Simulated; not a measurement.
The cell is COD entry 1541194, as deposited and not checked against the literature; nothing was relaxed. The listed cell was then made from it by scaling, straining or moving an atom.

An input for FeRh: DFT, PBE, all-electron LAPW, scalar-relativistic.

```yaml
crystal:
  lattice:
    - [3.0517011775, 0.0, 0.0]
    - [0.0, 3.0517011775, 0.0]
    - [0.0, 0.0, 3.0517011775]
  atoms:
    - { symbol: Fe, position: [0.0, 0.0, 0.0], spin: 3.0 }
    - { symbol: Rh, position: [0.5, 0.5, 0.5] }
magnetization:
  spin_polarized: true
kpoints:
  mp_grid: { grid: [11, 11, 11] }
scf:
  occupations: { method: fermi_dirac, width: 0.08 }
hamiltonian:
  xc: pbe
  pseudopotentials: { kind: all_electron, lapw: { basis_error: 0.0005 } }
output:
  forces: true
  stress: true
  eigenvalues: true
```

The results part of the log:

```
SCF 1 converged in 13 iterations: F = -164821.464496 eV  dr2 = 1.13e-8
SCF converged after 13 iterations
Magnetization: 4.2864 μB (23.6432 up, 19.3568 down)
Absolute magnetization: 4.4126 μB (∫|ρ↑−ρ↓|)
Spin contamination: 0.0615 ħ² per cell (⟨S²⟩ above its minimum at these occupations)
Per-site moments (μB) at R_I (Å): [(3.2875508425933244, 1.2997835150533392), (1.0561579956953295, 1.343067190039)]
Free energy (F): -164821.464496 eV
Harris-Foulkes:  -164821.464496 eV  (|F-HF|=4.88e-8)
Internal energy: -164821.420894 eV  (E = F + TS)
E sigma→0 (E₀):  -164821.442695 eV
Entropy (-TS):   -0.043602 eV (-21.801 meV/atom)
Fermi energy:    19.284283 eV
--- Per-component energies (eV) ---
  E_band       = -3118.621449
  E_kinetic    = 170726.929448
  E_xc         = -5302.872670
  E_electrostatic = -330245.477672  (all electrons and nuclei)
  E_smearing   = -0.043602  (= −TS)
  E_closure    = 0.000000  (closes the sum)
  E_atoms      = -164805.031201  (free atoms, spherical and without spin; not in F)
  Σ components = -164821.464496   (vs F -164821.464496, Δ=0.00e0)
  Basis errors (estimates in eV, not in F): energy 1.4e-4 per atom: plane waves 1.1e-4 (5.8e-5 summed), levels above the bands 3.7e-52, relativity 4.0e-8, radial functions 2.3e-5, core shells 3.2e-7; eigenvalues (radial functions only) 1.1e-6; not estimated: angular momenta, meshes, grids; target (lapw.basis_error) 5.0e-4; muffin-tin radii Fe 1.300 Å, Rh 1.343 Å
--- Forces (eV/Å), atoms counted from 1 ---
  atom   1  Fe    -0.00000000     0.00000000     0.00000000
  atom   2  Rh     0.00000000     0.00000000    -0.00000000
  max |Σ_I F_I| component: 8.55e-30 eV/Å
--- Stress (GPa, compression-positive) ---
       -7.555662      -0.000000       0.000000
       -0.000000      -7.555662       0.000000
        0.000000       0.000000      -7.555662
  P = ⅓ Tr σ = -7.5557 GPa (-75.557 kbar)
--- Band table (eV; the first three rows and the last of 112) ---
  k-point 0 ↑: bands = ["-277.4252", "-277.4252", "-277.3708", "-277.3708", "-277.3708", "-70.1598", "-59.6018", "-36.1721", "-36.1721", "-36.1721", "-27.4513", "-27.4513", "-27.4513", "11.2084", "13.7064", "13.7064", "15.9060", "15.9060", "15.9060", "17.2855", "17.2855", "18.7425", "18.7425", "18.7425", "27.4048", "27.4048", "27.4048", "34.3172"]
  k-point 1 ↑: bands = ["-277.4252", "-277.4252", "-277.3708", "-277.3708", "-277.3708", "-70.1597", "-59.6012", "-36.1740", "-36.1719", "-36.1719", "-27.4598", "-27.4509", "-27.4509", "11.3649", "13.7733", "13.7923", "15.9072", "15.9072", "15.9472", "17.2096", "17.3181", "18.5756", "18.5756", "18.6931", "26.5450", "27.7440", "27.7440", "34.1711"]
  k-point 2 ↑: bands = ["-277.4252", "-277.4252", "-277.3708", "-277.3708", "-277.3708", "-70.1593", "-59.5999", "-36.1790", "-36.1712", "-36.1712", "-27.4825", "-27.4497", "-27.4497", "11.8190", "13.9700", "14.0257", "15.9184", "15.9184", "16.0660", "16.9881", "17.4107", "18.1561", "18.1561", "18.5526", "24.7535", "28.6758", "28.6758", "33.7954"]
  k-point 55 ↓: bands = ["-277.2161", "-277.2161", "-277.2161", "-277.2068", "-277.2068", "-66.4053", "-58.7217", "-32.5337", "-32.5334", "-32.5334", "-26.6493", "-26.6493", "-26.6489", "15.4586", "15.5404", "15.5404", "17.7207", "17.7304", "17.7304", "19.6935", "19.6935", "20.5379", "20.5379", "26.1309", "27.1177", "27.1944", "27.1944", "29.1213"]
```

Time and hardware: the run behind this (2 atoms in its input) needed 24 s of wall time on one thread (processor not recorded). The program was a development build.
